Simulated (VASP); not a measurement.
# CuO (P1) in VASP: further runs

One crystal, CuO, is run at these levels: PBEsol; tasks: relaxation of cell and atoms.

Everything below comes from runs of VASP 6.6.1. Logs are shortened: lines on timing, memory, paths and dates and some standing lists are left out, and cuts for length are marked.

## (1) The crystal as given

The typed cell holds 2 atoms: a = 2.993 Å, b = 2.993 Å, c = 2.993 Å, α = 60.00°, β = 60.00°, γ = 60.00°.

The cell comes from a database or a generator and needn't be the stable form of this composition.

## (2) Relaxation of cell and atoms, PBEsol, target pressure 20 GPa, at which the enthalpy is minimised (pressure_gpa = 20; atom 2 moved 0.45 Å)

Input file INCAR:

```
SYSTEM = CuO
ALGO = Fast ; EDIFF = 1E-7
EDIFFG = -0.01 ; ENCUT = 600
GGA = PS ; IBRION = 2
ISIF = 3 ; ISMEAR = -1
LASPH = .TRUE. ; LCHARG = .FALSE.
LREAL = .FALSE. ; LWAVE = .FALSE.
NELM = 80 ; NSW = 40
PREC = Accurate ; PSTRESS = 200
SIGMA = 0.05
```

Input file KPOINTS:

```
k-points
0
G
  11 11 11
  0 0 0
```

Input file POSCAR:

```
CuO
1.0
    0.0000000000      2.1165600000      2.1165600000
    2.1165600000      0.0000000000      2.1165600000
    2.1165600000      2.1165600000      0.0000000000
Cu O
1 1
Direct
    0.0294977200      0.0281008700      0.9080259900
    0.4705022800      0.4718991300      0.5919740100
```

Potentials or basis: VASP PAW PBE potentials, release 64 (Cu, O).

Started as:

```sh
$ cat potpaw_PBE.64/Cu/POTCAR potpaw_PBE.64/O/POTCAR > POTCAR
$ mpirun -np 1 vasp_std > vasp.out
```

OUTCAR:

```text
SYSTEM = CuO
   EDIFF = 1E-7
   EDIFFG = -0.01
   ENCUT = 600
   GGA = PS
   IBRION = 2
   ISIF = 3
   ISMEAR = -1
   LASPH = .TRUE.
   LREAL = .FALSE.
   NELM = 80
   NSW = 40
   PREC = Accurate
   PSTRESS = 200

 ion  position               nearest neighbor table
   1  0.029  0.028  0.908-   2 1.88   2 1.89   2 1.91
   2  0.471  0.472  0.592-   1 1.88   1 1.89   1 1.91

  LATTYP: Found a face centered cubic cell.
 ALAT       =     4.2331200000

  Lattice vectors:

 A1 = (   0.0000000000,   2.1165600000,   2.1165600000)
 A2 = (   2.1165600000,   0.0000000000,   2.1165600000)
 A3 = (   2.1165600000,   2.1165600000,   0.0000000000)

Analysis of symmetry for initial positions (statically):
=====================================================================
 Subroutine PRICEL returns:
 Original cell was already a primitive cell.

 Routine SETGRP: Setting up the symmetry group for a
 face centered cubic supercell.

 Subroutine GETGRP returns: Found  1 space group operations
 (whereof  1 operations were pure point group operations)
 out of a pool of 48 trial point group operations.

The static configuration has the point symmetry C_1 .

Analysis of symmetry for dynamics (positions and initial velocities):
=====================================================================
 Subroutine PRICEL returns:
 Original cell was already a primitive cell.

 Routine SETGRP: Setting up the symmetry group for a
 face centered cubic supercell.

 Subroutine GETGRP returns: Found  1 space group operations
 (whereof  1 operations were pure point group operations)
 out of a pool of 48 trial point group operations.

The dynamic configuration has the point symmetry C_1 .

 Subroutine INISYM returns: Found  1 space group operations
 (whereof  1 operations are pure point group operations),
 and found     1 'primitive' translations

----------------------------------------------------------------------------------------

                                     Primitive cell

  volume of cell :      18.9636

  direct lattice vectors                    reciprocal lattice vectors
     0.000000000  2.116560000  2.116560000    -0.236232377  0.236232377  0.236232377
     2.116560000  0.000000000  2.116560000     0.236232377 -0.236232377  0.236232377
     2.116560000  2.116560000  0.000000000     0.236232377  0.236232377 -0.236232377

  length of vectors
     2.993267858  2.993267858  2.993267858     0.409166479  0.409166479  0.409166479

  position of ions in fractional coordinates (direct lattice)
     0.029497720  0.028100870  0.908025990
     0.470502280  0.471899130  0.591974010

  ion indices of the primitive-cell ions
   primitive index   ion index
                 1           1
                 2           2

----------------------------------------------------------------------------------------

 KPOINTS: k-points

Automatic generation of k-mesh.
 Grid dimensions read from file:
 generate k-points for:   11   11   11

 Generating k-lattice:

  Cartesian coordinates                     Fractional coordinates (reciprocal lattice)
    -0.021475671  0.021475671  0.021475671     0.090909091  0.000000000  0.000000000
     0.021475671 -0.021475671  0.021475671     0.000000000  0.090909091  0.000000000
     0.021475671  0.021475671 -0.021475671     0.000000000  0.000000000  0.090909091

  Length of vectors
     0.037196953  0.037196953  0.037196953

  Shift w.r.t. Gamma in fractional coordinates (k-lattice)
     0.000000000  0.000000000  0.000000000

 Subroutine IBZKPT returns following result:
 ===========================================

 Found    666 irreducible k-points:

 Following reciprocal coordinates:
            Coordinates               Weight
  0.000000  0.000000  0.000000      1.000000
  0.090909  0.000000  0.000000      2.000000
  0.000000  0.090909  0.000000      2.000000
  0.000000  0.000000  0.090909      2.000000
  0.090909  0.090909  0.090909      2.000000
  0.181818  0.000000  0.000000      2.000000
[... 16 lines left out ...]
  0.000000  0.090909  0.090909      2.000000
  0.090909  0.000000  0.090909      2.000000
 [... further k-points ...]
   k-points           NKPTS =    666   k-points in BZ     NKDIM =    666   number of bands    NBANDS=     12
   number of dos      NEDOS =    301   number of ions     NIONS =      2
   total plane-waves  NPLWV =  13824
   dimension x,y,z NGX =    24 NGY =   24 NGZ =   24
   dimension x,y,z NGXF=    48 NGYF=   48 NGZF=   48
   ions per type =               1   1
   NGX,Y,Z   is equivalent  to a cutoff of  13.33, 13.33, 13.33 a.u.
   NGXF,Y,Z  is equivalent  to a cutoff of  26.66, 26.66, 26.66 a.u.
 SYSTEM =  CuO
   PREC   = accura    normal or accurate (medium, high low for compatibility)
   ISTART =      0    job   : 0-new  1-cont  2-samecut
   ICHARG =      2    charge: 1-file 2-atom 10-const
   ISPIN  =      1    spin polarized calculation?
   LNONCOLLINEAR =      F non collinear calculations
   LSORBIT =      F    spin-orbit coupling
   LASPH  =      T    aspherical Exc in radial PAW
   ENCUT  =  600.0 eV  44.10 Ry    6.64 a.u.   5.98  5.98  5.98*2*pi/ulx,y,z
   NELM   =     80;   NELMIN=  2; NELMDL= -5     # of ELM steps
   EDIFF  = 0.1E-06   stopping-criterion for ELM
   LREAL  =      F    real-space projection
   EDIFFG = -.1E-01   stopping-criterion for IOM
   NSW    =     40    number of steps for IOM
   IBRION =      2    ionic relax: 0-MD 1-quasi-New 2-CG
   NFREE  =      1    steps in history (QN), initial steepest desc. (CG)
   ISIF   =      3    stress and relaxation
   ISYM   =      2    0-nonsym 1-usesym 2-fastsym
   POTIM  = 0.5000    time-step for ionic-motion
   TEBEG  =    0.0;   TEEND  =   0.0 temperature during run
   PSTRESS=  200.0 pullay stress
   NELECT =      17.0000    total number of electrons
   NUPDOWN=      -1.0000    fix difference up-down
   EMIN   =  10.00;   EMAX   =-10.00  energy-range for DOS
   EFERMI =   0.00;   METHOD = LEGACY
   ISMEAR =    -1;   SIGMA  =   0.05  broadening in eV -4-tet -1-fermi 0-gaus
   EFERMI_NEDOS =   21; number of points for ismear=-14 and -15
   IALGO  =     68    algorithm
   IMIX   =      4    mixing-type and parameters
     AMIX     =   0.40;   BMIX     =  1.00
     AMIX_MAG =   1.60;   BMIX_MAG =  1.00
  volume/ion in A,a.u.               =       9.48        63.99
  Fermi-wavevector in a.u.,A,eV,Ry     =   1.578522  2.982973 33.902055  2.491731
  Thomas-Fermi vector in A             =   2.679040
   LORBIT       =      0    0 simple, 1 ext, 2 COOP (PROOUT), +10 PAW based schemes
   GGA     = PS    functional components
   LHFCALC =     F    Hartree Fock is set to
   AEXX    =    0.0000 exact exchange contribution
   IVDW    =     0    specifies the selected vdW correction
   LEPSILON=     F    determine dielectric tensor
   LRPA    =     F    only Hartree local field effects (RPA)
 conjugate gradient relaxation of ions
 non-spin polarized calculation
 RMM-DIIS sequential band-by-band and
  energy-cutoff  :      600.00
  volume of cell :       18.96
 maximum number of plane-waves:       642
   NGX = 11   NGY = 11   NGZ = 11

--------------------------------------- Ionic step        1  -------------------------------------------

 number of electron      17.0000002 magnetization

 Free energy of the ion-electron system (eV)
  ---------------------------------------------------
  ext. energy  EPLUGINS =         0.00000000
  ---------------------------------------------------
  free energy    TOTEN  =       -10.07810013 eV

  energy without entropy =      -10.05726980  energy(sigma->0) =      -10.06768496

------------------------ aborting loop because EDIFF is reached ----------------------------------------

  FORCE on cell =-STRESS in cart. coord.  units (eV):
  Direction    XX          YY          ZZ          XY          YZ          ZX
  --------------------------------------------------------------------------------------
  -------------------------------------------------------------------------------------
  Total        1.3740028      1.2731142      0.9529185     -0.4622682      0.3560922      0.3788088
  in kB      116.0850926    107.5613391     80.5090270    -39.0555591     30.0850900     32.0043443
  external PRESSURE =     -98.6148471 kB  Pullay stress =     200.0000000 kB
[... 97 lines left out ...]
  energy  without entropy=       -9.9106639806  energy(sigma->0) =       -9.91893598

  enthalpy is  TOTEN    =        -7.9159951920 eV   P V=        2.0112127836

 E-fermi :  10.2108     XC(G=0): -14.3061

 val. band max:       10.2096884002   @ k =   0.2727   0.1818  -0.2727
 cond. band min:      10.2112498986   @ k =   0.0000   0.1818   0.3636
 fundamental gap:      0.0015614983
 Fermi energy:        10.2108325270

 k-point     1 :       0.0000    0.0000    0.0000
  band No.  band energies     occupation
      1     -12.1171      2.00000
      2       6.1679      2.00000
      3       6.2761      2.00000
      4       6.4638      2.00000
      5       6.5329      2.00000
      6       6.9229      2.00000
      7       7.1240      2.00000
      8       7.1566      2.00000
      9       7.4717      2.00000
     10      13.1288      0.00000
     11      28.6639      0.00000
     12      29.4404      0.00000
[... 333 lines left out ...]
      1     -11.9328      2.00000
      2       4.9225      2.00000
      3       5.6159      2.00000
      4       6.1221      2.00000
      5       6.6648      2.00000
      6       6.9787      2.00000
      7       7.2895      2.00000
      8       7.6113      2.00000
      9       8.3762      2.00000
     10      13.9224      0.00000
     11      27.7215      0.00000
     12      30.2346      0.00000

 [... further k-points ...]

[... ionic steps 4 to 30 ...]

--------------------------------------- Ionic step       31  -------------------------------------------

 number of electron      17.0000009 magnetization

------------------------ aborting loop because EDIFF is reached ----------------------------------------
[... 71 lines left out ...]
--------------------------------------- Ionic step       33  -------------------------------------------

 number of electron      17.0000009 magnetization

 Free energy of the ion-electron system (eV)
  ---------------------------------------------------
  ext. energy  EPLUGINS =         0.00000000
  ---------------------------------------------------
  free energy    TOTEN  =       -10.39672435 eV

  energy without entropy =      -10.38488990  energy(sigma->0) =      -10.39080712

 E-fermi :   7.8035     XC(G=0): -13.4031

 val. band max:        7.7799919963   @ k =  -0.1818   0.2727  -0.1818
 cond. band min:       7.8609346786   @ k =   0.3636   0.0909  -0.2727
 fundamental gap:      0.0809426823
 Fermi energy:         7.8034948199

 k-point     1 :       0.0000    0.0000    0.0000
  band No.  band energies     occupation
      1     -12.8745      2.00000
      2       4.9214      2.00000
      3       4.9222      2.00000
      4       4.9225      2.00000
      5       4.9658      2.00000
      6       4.9666      2.00000
      7       4.9670      2.00000
      8       5.2303      2.00000
      9       5.2305      2.00000
     10       9.8001      0.00000
     11      26.0810      0.00000
     12      27.1339      0.00000
[... 378 lines left out ...]
  energy  without entropy=      -10.3848898966  energy(sigma->0) =      -10.39080712

  enthalpy is  TOTEN    =        -8.2978411234 eV   P V=        2.0988832233

 reached required accuracy - stopping structural energy minimisation
```

It took 20 min on 1 thread of Intel Xeon 6975P-C (Granite Rapids), shared host; peak memory 0.43 GiB.

What came out:

| Item | Value |
| --- | --- |
| Free energy | -10.3967 eV |
| Relaxed volume | 8.41 Å³/atom |
| Relaxed cell | a = 2.876 Å, b = 2.876 Å, c = 2.876 Å, α = 60.00°, β = 60.00°, γ = 60.00° |
| Space group after relaxing (to 0.05 Å) | Fm-3m (No. 225) |
| Energy change on relaxing (the enthalpy is what falls) | -159.3 meV/atom |
| Ionic steps | 33 |
| Pressure after relaxing | 20.0 GPa |
| Largest force after relaxing | 0.008 eV/Å |
| Band gap on the k mesh | none (metal or under the smearing width) |

Forces in eV/Å, atoms in the order of the input:
```
Cu   0.004  0.004 -0.006
O   -0.004 -0.004  0.006
```

The path:
```csv
step,energy change (eV),largest force (eV/Å),pressure (GPa),volume (Å³)
1,0.0000,0.8605,10.14,18.96
2,0.0327,1.7205,24.97,17.40
3,0.1509,2.2793,44.64,16.11
4,0.1372,2.2420,46.26,15.95
5,0.1301,1.8394,53.17,15.49
6,0.3584,0.4810,76.27,14.56
7,0.1559,1.6551,57.01,15.30
8,0.0478,1.3451,49.37,15.53
9,-0.1845,0.5661,30.32,16.26
10,-0.3349,0.4068,4.97,17.77
11,-0.2924,0.0857,17.75,16.90
12,-0.2828,0.1239,19.10,16.82
13,-0.2788,0.1420,19.62,16.78
14,-0.2805,0.1264,19.79,16.78
15,-0.2847,0.0789,20.14,16.76
16,-0.2899,0.0290,21.13,16.72
17,-0.2858,0.2777,23.31,16.63
18,-0.3061,0.2419,20.92,16.76
19,-0.3269,0.2003,18.31,16.91
20,-0.3233,0.1149,19.18,16.86
21,-0.3148,0.0305,20.58,16.79
22,-0.3166,0.0069,20.22,16.80
23,-0.3163,0.0094,20.19,16.80
24,-0.3176,0.0097,19.98,16.81
25,-0.3186,0.0113,20.06,16.81
26,-0.3205,0.0162,19.52,16.83
27,-0.3189,0.0133,20.09,16.82
28,-0.3188,0.0133,19.83,16.82
29,-0.3186,0.0131,19.91,16.81
30,-0.3182,0.0126,20.10,16.81
31,-0.3183,0.0130,20.13,16.81
32,-0.3184,0.0131,20.06,16.81
33,-0.3186,0.0079,20.03,16.81
```

Final structure:
```
Cu O
1.0
    -0.00058    2.03256    2.03402
     2.03238   -0.00076    2.03420
     2.03370    2.03326    0.00134
Cu O
1 1
Cartesian
  2.0335 2.0330 0.0017
  2.0330 2.0327 2.0344
```

Caveat: the cell is relaxed towards a set pressure, so the enthalpy falls and the energy may rise; the PAW data sets were made with another functional, which shifts forces and pressure a little; an odd number of electrons without spin polarisation forces a metal; a magnetic or distorted state may lie lower; the run has no spin polarisation; semilocal functionals often make such compounds metallic where correlation or magnetic order opens a gap, which also shifts bond lengths.

(Part 1 of 2 ends here.)
